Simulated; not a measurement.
# Bi2Te2Se (R-3m): notebook, part 2 of 2

The steps go on from the part before.

## Step 4: Relaxation of cell and atoms, PBE+D3(BJ)-ATM

input.yaml

```yaml
crystal:
  lattice:
    - [2.1609687617, 1.2476358963, 10.5855712543]
    - [-2.1609687617, 1.2476358963, 10.5855712543]
    - [0.0, -2.4952717926, 10.5855712543]
  atoms:
    - { symbol: Bi, position: [0.39172124, 0.39172124, 0.39172124] }
    - { symbol: Bi, position: [0.60827876, 0.60827876, 0.60827876] }
    - { symbol: Te, position: [0.78040487, 0.78040487, 0.78040487] }
    - { symbol: Te, position: [0.21959513, 0.21959513, 0.21959513] }
    - { symbol: Se, position: [0.0, 0.0, 0.0] }
hamiltonian:
  xc: pbe
  pseudopotentials: { kind: paw }
  dispersion: d3bjatm
kpoints:
  mp_grid: { grid: [7, 7, 7] }
scf:
  occupations: { method: fermi_dirac, width: 0.05 }
output:
  forces: true
  stress: true
  eigenvalues: true
relax:
  f_tol: 0.01
  max_steps: 40
  cell: { stress_tol: 0.05 }
```

Potentials or basis: built-in PAW.

On the command line:

```console
dft run input.yaml --threads 2 --pin off --max-ram 5632MiB --backend cpu --events-out ev --progress --plain --runs-dir out
```

What it wrote:

```text
Warning: RAYON_NUM_THREADS=2 ignored (pool sized by the plan → 2); use --threads N
basis.fft_grid_basis auto: the FFT boxes are laid along the combinations [[1, 0, -1], [0, 1, -1], [0, 0, 1]] of the cell's own vectors, 4.322, 4.322 and 10.876 Å long. The dense box has 30×30×75 points. Along the cell's own vectors, as sized, it would have 75×75×75, 6.25 times as many. Of the 12 symmetry operations that the crystal satisfies within crystal.symmetry.tolerance (time reversal apart; of a slab, those that keep its plane) the dense box along the cell's own vectors carries 12, and the one as laid loses 8 of those. basis.fft_grid_basis: typed keeps the cell's own vectors: state it where this run's energies or levels are differenced outside the engine with another run's, or held beside a run that keeps those vectors.
Engine: dft, aarch64-unknown-linux-gnu
Pseudopotentials: kind: paw
Pseudopotential: Bi, paw, valence charge 15, recommended cutoff 420 eV (normal), Bi.paw
Pseudopotential: Te, paw, valence charge 16, recommended cutoff 420 eV (normal), Te.paw
Pseudopotential: Se, paw, valence charge 16, recommended cutoff 420 eV (normal), Se.paw
Functional definition: PBE
  parameter kappa = 0.804
  parameter beta = 0.06672455060314922
  exchange = pbe_x(kappa = kappa, mu = beta*pi^2/3)
  correlation = pbe_c(beta = beta)
Crystal: 5 atoms, lattice volume = 171.239 Å³
Basis set: ecut = 420 eV, 3335 PW (Γ), FFT grids on a1−a3, a2−a3, a3, exchange–correlation on 60×60×150 points (8 copies of the dense FFT grid, shifted against one another)
Bands: 47, of which v1, the nominal top of the filled ones, is band 39 counted from 1 (38 counted from 0)
Symmetry: 12 space group operations
Space group: R-3m (ITA 166), of the structure as read, at distance tolerance 5.6e-5 Å
k-points: 44 of 343
Non-local potential: Bi, projectors of the file, l = 0: 2, l = 1: 2, l = 2: 2, l = 3: 2
Non-local potential: Te, projectors of the file, l = 0: 2, l = 1: 2, l = 2: 2, l = 3: 2
Non-local potential: Se, projectors of the file, l = 0: 2, l = 1: 2, l = 2: 3, l = 3: 1
PAW form: soft (Blöchl's): semilocal exchange-correlation on the pseudo side does not see the compensation charge
PAW one-centre angular grid: Bi, 590 points (default); XC on 64 Gauss nodes
PAW one-centre angular grid: Te, 590 points (default); XC on 64 Gauss nodes
PAW one-centre angular grid: Se, 590 points (default); XC on 64 Gauss nodes
Initial density: superposition of atomic densities (neutral atoms: chi_scale 0, normalization atom), corrected by the library's trained network
Initial wavefunctions: pseudopotential atomic-orbital guess
Functional: x = pbe(κ = 0.804, μ = 0.2195149727645171), c = pbe(β = 0.06672455060314922)
SCF iter   1: F=—  HF=-44225.546409 eV  |F-HF|=—  |Δ(HF+E_count)|=         —  Δρ=1.07e-3  dr2=2.85e-3  ethr=1.77e-3  ⟨swp⟩=8.7  Hψ=8815  notcnv=0  defer=5
[... 57 lines left out ...]
SCF iter   6: F=—  HF=-44225.616028 eV  |F-HF|=—  |Δ(HF+E_count)|=   1.17e-9  Δρ=2.91e-7  dr2=4.55e-10  ethr=5.77e-12  ⟨swp⟩=2.0  Hψ=2553  notcnv=0
SCF iter   7: F=-44225.616028 eV  HF=-44225.616028 eV  |F-HF|=2.91e-11  |Δ(HF+E_count)|=  2.18e-11  Δρ=8.59e-8  dr2=4.98e-11  ethr=1.00e-12  ⟨swp⟩=4.6  Hψ=9050  notcnv=0
SCF 5 converged in 7 iterations: F = -44225.616028 eV  dr2 = 4.98e-11
relax step   5: F+E_penalty+E_count = -44225.61602751 eV  Δ(F+E_penalty+E_count) = +1.722e-3 eV  max|allowed force component| = 6.323e-3 eV/Å  Δτ_max = 0.0000 Å  P = -0.029 GPa  Ω = 159.654 Å³  stress off target by 4.07e-2 GPa  SCF on the basis re-selected at this cell (its energy is not comparable with the rows above)  (7 SCF iters)
basis re-selected at this cell: Δ(F+E_penalty+E_count) = +1.722e-3 eV, ΔP = -0.002 GPa vs the last step (what re-selecting the basis moved, of the pressure what is left beyond the Pulay correction that the steps carried, after the strain that the cell walked since its last selection, with what the two solves' SCF thresholds leave and, on support functions, any second-order correction that the steps lacked; it is no measure of the basis error at this ecutwfc). The dense FFT grid was sized anew with the basis: this SCF ran on 30×30×72 points, the steps before it on 30×30×75, so part of this shift can come from that change (see relax.cell in the input reference). This SCF's stress stands 4.07e-2 GPa from its target on what of the cell is left free (relax.cell.stress_tol is 5.00e-2 GPa) and its largest allowed force component is 6.32e-3 eV/Å (relax.f_tol is 1.00e-2 eV/Å): within both
SCF converged after 7 iterations
Free energy (F): -44225.616028 eV
Harris-Foulkes:  -44225.616028 eV  (|F-HF|=2.91e-11)
Internal energy: -44225.615613 eV  (E = F + TS)
E sigma→0 (E₀):  -44225.615820 eV
Entropy (-TS):   -0.000414 eV (-0.083 meV/atom)
Fermi energy:    9.382139 eV
--- Per-component energies (eV) ---
  E_band       = -1102.622968
  E_kinetic    = 1082.244029
  E_local      = -8196.956084  (includes V_loc(G=0)·N_el)
  E_nonlocal   = -93.546821
  E_hartree    = 3907.086791
  E_xc         = -656.762997
  E_vxc        = -596.363725  (∫ρ·V_xc dr)
  E_paw        = -32561.167855  (= ΣΔE_a)
  E_vpaw       = -1112.171809  (= ΣTr[D̂ρ^β])
  E_aug_tail   = -0.001838  (compensation charges beyond the density's cutoff)
  E_ewald      = -7704.449824
  E_disp       = -2.061015  (pairwise vdW)
  E_smearing   = -0.000414  (= −TS)
  E_closure    = -0.000000  (closes the sum)
  Σ components = -44225.616028   (vs F -44225.616028, Δ=0.00e0)
--- Forces (eV/Å), atoms counted from 1 ---
  atom   1  Bi    -0.00000000     0.00000000     0.00043936
  atom   2  Bi     0.00000000    -0.00000000    -0.00043936
  atom   3  Te    -0.00000000     0.00000000    -0.00632283
  atom   4  Te     0.00000000    -0.00000000     0.00632283
  atom   5  Se    -0.00000000     0.00000000    -0.00000000
  max |Σ_I F_I| component: 2.89e-19 eV/Å
--- Stress (GPa, compression-positive) ---
       -0.022633       0.000000      -0.000000
        0.000000      -0.022633      -0.000000
       -0.000000      -0.000000      -0.040748
  P = ⅓ Tr σ = -0.0287 GPa (-0.287 kbar)
--- Band table (eV; the first three rows and the last of 44) ---
  k-point 0: bands = ["-38.1224", "-38.1202", "-38.1202", "-38.1080", "-38.1080", "-27.3333", "-27.3333", "-27.3301", "-27.3290", "-27.3271", "-27.3271", "-27.3235", "-27.3235", "-27.3222", "-27.3222", "-13.8749", "-13.8749", "-13.8724", "-13.8724", "-13.8648", "-13.8630", "-13.8611", "-13.8611", "-13.8565", "-13.8565", "-4.6775", "-3.3595", "-2.7575", "0.4658", "0.5388", "6.8993", "7.1706", "7.1706", "7.3015", "7.8205", "7.8205", "8.3940", "8.3940", "9.3401", "9.4210", "10.1835", "10.1835", "11.3103", "11.6446", "11.6446", "14.8685", "14.9332"]
  k-point 1: bands = ["-38.1224", "-38.1202", "-38.1202", "-38.1080", "-38.1080", "-27.3333", "-27.3332", "-27.3298", "-27.3293", "-27.3271", "-27.3270", "-27.3234", "-27.3232", "-27.3222", "-27.3221", "-13.8769", "-13.8737", "-13.8720", "-13.8695", "-13.8639", "-13.8629", "-13.8615", "-13.8605", "-13.8579", "-13.8563", "-4.5143", "-3.2007", "-2.6389", "0.2330", "0.4717", "6.0687", "6.3495", "6.7645", "6.8874", "7.8088", "7.9501", "8.0658", "8.3194", "8.5141", "10.4845", "10.8663", "10.9496", "11.3362", "11.5575", "11.9613", "13.9770", "14.6413"]
  k-point 2: bands = ["-38.1224", "-38.1202", "-38.1202", "-38.1080", "-38.1080", "-27.3334", "-27.3331", "-27.3298", "-27.3290", "-27.3272", "-27.3269", "-27.3233", "-27.3224", "-27.3223", "-27.3217", "-13.8824", "-13.8777", "-13.8675", "-13.8672", "-13.8646", "-13.8625", "-13.8594", "-13.8577", "-13.8553", "-13.8551", "-4.0614", "-2.7778", "-2.3245", "-0.3880", "0.1363", "4.9303", "5.6850", "5.9608", "6.2313", "7.0597", "7.0670", "8.1861", "8.2219", "8.6309", "10.2420", "10.9648", "11.2021", "11.9748", "12.2510", "13.1324", "13.3561", "15.1802"]
  k-point 43: bands = ["-38.1224", "-38.1202", "-38.1202", "-38.1080", "-38.1080", "-27.3333", "-27.3332", "-27.3298", "-27.3293", "-27.3271", "-27.3270", "-27.3234", "-27.3232", "-27.3222", "-27.3221", "-13.8768", "-13.8737", "-13.8720", "-13.8695", "-13.8639", "-13.8629", "-13.8615", "-13.8605", "-13.8579", "-13.8563", "-4.4779", "-3.4501", "-2.2729", "-0.3393", "0.9070", "6.0065", "6.5693", "6.8121", "6.9211", "7.4808", "7.5126", "8.2382", "8.4180", "9.0353", "10.0140", "10.5178", "10.9053", "11.6612", "11.8251", "12.0664", "14.3089", "14.8747"]
--- Relaxed structure (4 steps of the walk, 4 accepted, 1 SCFs on fresh bases) ---
  F+E_penalty+E_count = -44225.61602751 eV   max|allowed force component| = 6.323e-3 eV/Å   (the final SCF, on the basis selected at the relaxed cell)
  cell:  # Å, volume = 159.6541 Å³
    - [2.151980354801128, 1.2424464371352175, 9.952055621039294]
    - [-2.151980354801128, 1.2424464371352175, 9.952055621039294]
    - [-4.2823718594351124e-35, -2.484892874270435, 9.952055621039294]
  atoms:
    - { symbol: Bi, position: [0.39480729154800265, 0.39480729154800265, 0.39480729154800265] }
    - { symbol: Bi, position: [0.6051927084519974, 0.6051927084519974, 0.6051927084519974] }
    - { symbol: Te, position: [0.7875405175829483, 0.7875405175829483, 0.7875405175829483] }
    - { symbol: Te, position: [0.2124594824170517, 0.2124594824170517, 0.2124594824170517] }
    - { symbol: Se, position: [-2.1850163577106776e-20, -2.185016357710676e-20, -2.1850163577106683e-20] }
```

Wall time 49 s (2 threads of Arm Neoverse V2, shared host); peak memory 0.63 GiB.

What came out:

| Quantity | Value |
| --- | --- |
| Free energy | -44225.6160 eV |
| Relaxed volume | 31.93 Å³/atom |
| Relaxed cell | a = 10.258 Å, b = 10.258 Å, c = 10.258 Å, α = 24.22°, β = 24.22°, γ = 24.22° |
| Space group after relaxing (to 0.05 Å) | R-3m (No. 166) |
| Energy gained by relaxing | 14.4 meV/atom |
| Ionic steps | 5 |
| Pressure after relaxing | 0.0 GPa |
| Largest force after relaxing | 0.006 eV/Å |
| Band gap on the k mesh | 0.08 eV, direct |

Forces on the atoms (eV/Å):
```
Bi   0.000  0.000  0.000
Bi   0.000  0.000  0.000
Te   0.000  0.000 -0.006
Te   0.000  0.000  0.006
Se   0.000  0.000  0.000
```

Step by step:
```tsv
step	energy change (eV)	largest force (eV/Å)	volume (Å³)
1	0.0000	0.1281	171.24
2	-0.0508	0.1312	160.13
3	-0.0682	0.0117	159.25
4	-0.0735	0.0065	159.65
5	-0.0718	0.0063	159.65
```

Final structure:
```xyz
5
Lattice="2.1520 1.2424 9.9521 -2.1520 1.2424 9.9521 0.0000 -2.4849 9.9521" Properties=species:S:1:pos:R:3 pbc="T T T"
Bi    0.0000    0.0000   11.7874
Bi    0.0000    0.0000   18.0687
Te    0.0000    0.0000   23.5129
Te    0.0000    0.0000    6.3432
Se    0.0000    0.0000    0.0000
```

Caveat: odd divisions of the mesh miss points on the zone boundary, where band edges often lie, so the gap on the mesh can be too wide; the plane-wave basis is chosen anew once the cell has moved, so the energies of steps on either side of that aren't comparable; spin-orbit coupling is left out, which as a rule narrows the gap of such compounds by several tenths of an eV.

## Step 5: Relaxation of cell and atoms, PBE+D4

input.yaml: that of step 4 with these lines changed.

```diff
@@ -14,3 +14,3 @@
   pseudopotentials: { kind: paw }
-  dispersion: d3bjatm
+  dispersion: d4
 kpoints:
```

Potentials or basis: built-in PAW.

On the command line:

```console
dft run input.yaml --threads 2 --pin off --max-ram 5632MiB --backend cpu --events-out ev --progress --plain --runs-dir out
```

What it wrote:

```text
Warning: RAYON_NUM_THREADS=2 ignored (pool sized by the plan → 2); use --threads N
basis.fft_grid_basis auto: the FFT boxes are laid along the combinations [[1, 0, -1], [0, 1, -1], [0, 0, 1]] of the cell's own vectors, 4.322, 4.322 and 10.876 Å long. The dense box has 30×30×75 points. Along the cell's own vectors, as sized, it would have 75×75×75, 6.25 times as many. Of the 12 symmetry operations that the crystal satisfies within crystal.symmetry.tolerance (time reversal apart; of a slab, those that keep its plane) the dense box along the cell's own vectors carries 12, and the one as laid loses 8 of those. basis.fft_grid_basis: typed keeps the cell's own vectors: state it where this run's energies or levels are differenced outside the engine with another run's, or held beside a run that keeps those vectors.
Engine: dft, aarch64-unknown-linux-gnu
Pseudopotentials: kind: paw
Pseudopotential: Bi, paw, valence charge 15, recommended cutoff 420 eV (normal), Bi.paw
Pseudopotential: Te, paw, valence charge 16, recommended cutoff 420 eV (normal), Te.paw
Pseudopotential: Se, paw, valence charge 16, recommended cutoff 420 eV (normal), Se.paw
Functional definition: PBE
  parameter kappa = 0.804
  parameter beta = 0.06672455060314922
  exchange = pbe_x(kappa = kappa, mu = beta*pi^2/3)
  correlation = pbe_c(beta = beta)
Crystal: 5 atoms, lattice volume = 171.239 Å³
Basis set: ecut = 420 eV, 3335 PW (Γ), FFT grids on a1−a3, a2−a3, a3, exchange–correlation on 60×60×150 points (8 copies of the dense FFT grid, shifted against one another)
Bands: 47, of which v1, the nominal top of the filled ones, is band 39 counted from 1 (38 counted from 0)
Symmetry: 12 space group operations
Space group: R-3m (ITA 166), of the structure as read, at distance tolerance 5.6e-5 Å
k-points: 44 of 343
[... 107 lines left out ...]
  E_ewald      = -7742.452246
  E_disp       = -2.403944  (pairwise vdW)
  E_smearing   = -0.000438  (= −TS)
  E_closure    = -0.000000  (closes the sum)
  Σ components = -44225.939012   (vs F -44225.939012, Δ=0.00e0)
--- Forces (eV/Å), atoms counted from 1 ---
  atom   1  Bi     0.00000000    -0.00000000    -0.00699455
  atom   2  Bi    -0.00000000     0.00000000     0.00699455
  atom   3  Te     0.00000000    -0.00000000    -0.00864524
  atom   4  Te     0.00000000     0.00000000     0.00864524
  atom   5  Se    -0.00000000     0.00000000     0.00000000
  max |Σ_I F_I| component: 4.63e-18 eV/Å
--- Stress (GPa, compression-positive) ---
        0.028824       0.000000       0.000000
        0.000000       0.028824      -0.000000
        0.000000      -0.000000       0.041618
  P = ⅓ Tr σ = 0.0331 GPa (0.331 kbar)
--- Band table (eV; the first three rows and the last of 44) ---
  k-point 0: bands = ["-37.9989", "-37.9967", "-37.9967", "-37.9846", "-37.9846", "-27.2122", "-27.2122", "-27.2091", "-27.2077", "-27.2052", "-27.2052", "-27.2010", "-27.2010", "-27.1997", "-27.1997", "-13.7372", "-13.7372", "-13.7345", "-13.7345", "-13.7267", "-13.7248", "-13.7230", "-13.7230", "-13.7183", "-13.7183", "-4.5798", "-3.2426", "-2.6662", "0.6184", "0.6572", "7.0154", "7.2906", "7.2906", "7.4347", "7.9333", "7.9333", "8.5313", "8.5313", "9.5062", "9.5593", "10.3016", "10.3016", "11.4676", "11.8007", "11.8007", "14.9943", "15.0226"]
  k-point 1: bands = ["-37.9989", "-37.9967", "-37.9967", "-37.9846", "-37.9846", "-27.2122", "-27.2122", "-27.2087", "-27.2079", "-27.2053", "-27.2052", "-27.2010", "-27.2007", "-27.1997", "-27.1995", "-13.7392", "-13.7359", "-13.7342", "-13.7316", "-13.7258", "-13.7248", "-13.7233", "-13.7223", "-13.7196", "-13.7181", "-4.4151", "-3.0842", "-2.5436", "0.3612", "0.6131", "6.1746", "6.4655", "6.8798", "6.9997", "7.9331", "8.0710", "8.1848", "8.4546", "8.6676", "10.6406", "11.0109", "11.0975", "11.4854", "11.6928", "12.1106", "14.0760", "14.7518"]
  k-point 2: bands = ["-37.9988", "-37.9967", "-37.9967", "-37.9846", "-37.9846", "-27.2123", "-27.2120", "-27.2085", "-27.2078", "-27.2055", "-27.2049", "-27.2009", "-27.2000", "-27.1997", "-27.1991", "-13.7449", "-13.7401", "-13.7297", "-13.7292", "-13.7266", "-13.7243", "-13.7211", "-13.7195", "-13.7169", "-13.7167", "-3.9577", "-2.6643", "-2.2156", "-0.2714", "0.2794", "5.0362", "5.7810", "6.0663", "6.3461", "7.1698", "7.1737", "8.3299", "8.3564", "8.7811", "10.3933", "11.0934", "11.3393", "12.1309", "12.4017", "13.2495", "13.5185", "15.3082"]
  k-point 43: bands = ["-37.9989", "-37.9967", "-37.9967", "-37.9846", "-37.9846", "-27.2122", "-27.2122", "-27.2087", "-27.2079", "-27.2053", "-27.2052", "-27.2010", "-27.2007", "-27.1997", "-27.1995", "-13.7392", "-13.7359", "-13.7342", "-13.7316", "-13.7259", "-13.7248", "-13.7233", "-13.7224", "-13.7196", "-13.7181", "-4.3751", "-3.3560", "-2.1454", "-0.2387", "1.0640", "6.1138", "6.6770", "6.9313", "7.0431", "7.6166", "7.6196", "8.3547", "8.5580", "9.1924", "10.1500", "10.6402", "11.0534", "11.8245", "11.9762", "12.2223", "14.4297", "14.9822"]
--- Relaxed structure (5 steps of the walk, 5 accepted, 1 SCFs on fresh bases) ---
  F+E_penalty+E_count = -44225.93901163 eV   max|allowed force component| = 8.645e-3 eV/Å   (the final SCF, on the basis selected at the relaxed cell)
  cell:  # Å, volume = 158.2055 Å³
    - [2.1483767677819676, 1.240365905199657, 9.89486665036881]
    - [-2.1483767677819676, 1.240365905199657, 9.89486665036881]
    - [-3.7279851379014095e-34, -2.480731810399314, 9.89486665036881]
  atoms:
    - { symbol: Bi, position: [0.39503408994426553, 0.39503408994426553, 0.39503408994426553] }
    - { symbol: Bi, position: [0.6049659100557343, 0.6049659100557343, 0.6049659100557343] }
    - { symbol: Te, position: [0.7880928376624123, 0.7880928376624123, 0.7880928376624123] }
    - { symbol: Te, position: [0.2119071623375873, 0.2119071623375873, 0.2119071623375873] }
    - { symbol: Se, position: [1.9801710741753066e-20, 1.9801710741752988e-20, 1.9801710741753078e-20] }
```

Wall time 58 s (2 threads of Arm Neoverse V2, shared host); peak memory 0.63 GiB.

Results:

| Quantity | Value |
| --- | --- |
| Free energy | -44225.9390 eV |
| Relaxed volume | 31.64 Å³/atom |
| Relaxed cell | a = 10.201 Å, b = 10.201 Å, c = 10.201 Å, α = 24.32°, β = 24.32°, γ = 24.32° |
| Space group after relaxing (to 0.05 Å) | R-3m (No. 166) |
| Energy gained by relaxing | 18.2 meV/atom |
| Ionic steps | 6 |
| Pressure after relaxing | 0.0 GPa |
| Largest force after relaxing | 0.009 eV/Å |
| Band gap on the k mesh | 0.05 eV, direct |

Forces on the atoms (eV/Å):
```
Bi   0.000  0.000 -0.007
Bi   0.000  0.000  0.007
Te   0.000  0.000 -0.009
Te   0.000  0.000  0.009
Se   0.000  0.000  0.000
```

The path:
| step | energy change (eV) | largest force (eV/Å) | volume (Å³) |
| --- | --- | --- | --- |
| 1 | 0.0000 | 0.1299 | 171.24 |
| 2 | -0.0672 | 0.1582 | 159.04 |
| 3 | -0.0869 | 0.0195 | 157.73 |
| 4 | -0.0925 | 0.0357 | 158.80 |
| 5 | -0.0928 | 0.0088 | 158.21 |
| 6 | -0.0908 | 0.0086 | 158.21 |

Final structure:
```
Bi Te Se
1.0
     2.14838    1.24037    9.89487
    -2.14838    1.24037    9.89487
     0.00000   -2.48073    9.89487
Bi Te Se
2 2 1
Direct
  0.39503 0.39503 0.39503
  0.60497 0.60497 0.60497
  0.78809 0.78809 0.78809
  0.21191 0.21191 0.21191
  0.00000 0.00000 0.00000
```

Caveat: odd divisions of the mesh miss points on the zone boundary, where band edges often lie, so the gap on the mesh can be too wide; the plane-wave basis is chosen anew once the cell has moved, so the energies of steps on either side of that aren't comparable; spin-orbit coupling is left out, which as a rule narrows the gap of such compounds by several tenths of an eV. A hybrid or GW would open this gap; PBE tends to underestimate it.

## Step 6: The runs side by side

| level | gap on the mesh (eV) | pressure (GPa) | relaxed volume (Å³/atom) | largest force (eV/Å) |
| --- | --- | --- | --- | --- |
| PBE | 0.46 | 0.0 | 34.77 | - |
| PBE+D3(BJ) | 0.07 | 0.0 | 31.74 | - |
| PBE+D3(BJ)-ATM | 0.08 | 0.0 | 31.93 | 0.01 |
| PBE+D4 | 0.05 | 0.0 | 31.64 | 0.01 |

Alike in all rows: task relaxation of cell and atoms; potentials or basis built-in PAW; no spin polarisation; cell relaxed; k mesh 7 × 7 × 7; cutoff (eV) 420; smearing fermi-dirac 0.05 eV.

Caveats: odd divisions of the mesh miss points on the zone boundary, where band edges often lie, so the gap on the mesh can be too wide; the plane-wave basis is chosen anew once the cell has moved, so the energies of steps on either side of that aren't comparable; spin-orbit coupling is left out, which as a rule narrows the gap of such compounds by several tenths of an eV.

Absolute energies hang on the potentials; compare differences alone.
